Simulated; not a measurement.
Energy ranking of KRb2ScF6 structures

Level of theory: DFT PBE, scalar-relativistic, plane waves, PAW. All cells share a 420 eV cutoff and Γ-centred k meshes spaced at most 0.3 Å⁻¹ (0.19 for metals, 2π included).

Temperature and zero-point effects are left out. Larger cells and other orderings weren't all tried, so the list isn't exhaustive. No run is spin-polarised.

```json
{"#": "1", "started from": "database cell", "space group": "I4/m (No. 87)", "atoms": "10", "V (Å³/atom)": "19.1", "ΔE (meV/atom)": "0", "gap on mesh (eV)": "6.51"}
{"#": "2", "started from": "database cell", "space group": "Fm-3m (No. 225)", "atoms": "10", "V (Å³/atom)": "19.3", "ΔE (meV/atom)": "9", "gap on mesh (eV)": "6.38"}
```

The lowest structure: Space group I4/m (No. 87), tetragonal, a = 6.423 Å, c = 9.278 Å. Around K lie 6 F at 2.60–2.62 Å; Rb is coordinated by 4 F at 2.93 Å and 4 F at 3.22 Å (next F at 3.63 Å); Sc has 6 F at 2.04 Å; around F on Wyckoff site e (2 atoms of the primitive cell) lie 1 Sc at 2.04 Å; F on Wyckoff site h (4 atoms of the primitive cell) has 1 Sc at 2.04 Å. Its energy against the elements is -3.305 eV/atom. Energies over the elements count from the lowest elemental structures computed at the same level (F₂ as a molecule), with no empirical corrections.

```xyz
10
Lattice="-3.2115 3.2115 4.6390 3.2115 -3.2115 4.6390 3.2115 3.2115 -4.6390" Properties=species:S:1:pos:R:3 pbc="T T T"
K     0.0000    0.0000    4.6390
Rb    3.2115    0.0000    2.3195
Rb    0.0000    3.2115    2.3195
Sc    0.0000    0.0000    0.0000
F     0.0000    0.0000    2.0409
F     0.0000    0.0000    7.2371
F     1.0336    1.7564    0.0000
F     4.6667    1.0336    0.0000
F     2.1779    1.4551    4.6390
F    -1.4551    2.1779    4.6390
```

The second: Space group Fm-3m (No. 225), cubic, a = 9.176 Å. K is coordinated by 6 F at 2.56 Å; Rb has 12 F at 3.25 Å; around Sc lie 6 F at 2.03 Å; F has 1 Sc at 2.03 Å.

Timing: 10 of the runs behind this took 3.8 s to 1.8 min of wall time each (median 21 s), on 1 to 4 threads of Arm Neoverse V2 (where recorded). For example: PBE relaxation (2 atoms), 25 s on one thread; PBE cell relaxation (5 runs, 2 to 10 atoms), 18 s to 1.8 min each on 1 to 4 threads. Launch command of the longest: `dft run input.yaml --threads 1 --pin off --max-ram 2560MiB --backend cpu --events-out ev --progress --plain --runs-dir out`. The times give a sense of scale, and aren't a controlled comparison. Some hosts were shared, and the program was a development build.
